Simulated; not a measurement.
## GeSe$_{2}$ at several levels of theory

One geometry, relaxed with PBE, and single points on it; plane waves with PAW potentials, scalar-relativistic unless the row names spin-orbit coupling. No spin polarisation. Meshes are on the primitive cell of 6 atoms. Gaps are the least over mesh and band path; pressure is positive in compression. Smearing is Gaussian, 0.02 eV.

```
Ge Se
1.0
    -3.02121    3.02121    4.85142
     3.02121   -3.02121    4.85142
     3.02121    3.02121   -4.85142
Ge Se
2 4
Cartesian
  0.0000 3.0212 2.4257
  0.0000 0.0000 0.0000
  1.5106 1.6014 3.6386
  1.6014 -1.5106 6.0643
  1.4198 4.5318 1.2129
  1.5106 1.4198 -1.2129
```

```csv
level,cutoff (eV),k mesh,gap (eV),pressure (GPa),rough cost with bands (core-min)
PBE,420,6×6×6,1.61,0.0,6
```

Question: What do r2SCAN, PBE with spin-orbit coupling, PBEsol give on the same cell?

Answer:
| level | cutoff (eV) | k mesh | gap (eV) | pressure (GPa) | rough cost with bands (core-min) |
| --- | --- | --- | --- | --- | --- |
| r2SCAN | 500 | 6×6×6 | 1.92 | -2.0 | 8 |
| PBE with spin-orbit coupling | 420 | 6×6×6 | 1.55 | 0.1 | 13 |
| PBEsol | 420 | 6×6×6 | 1.55 | -2.1 | 5 |

This form isn't the usual stable structure of the compound.

Hardware used for the timed runs behind this: one thread of AMD EPYC (Zen 3) or Intel Xeon 6975P-C (Granite Rapids). The hosts were shared with other jobs. The program was a development build.
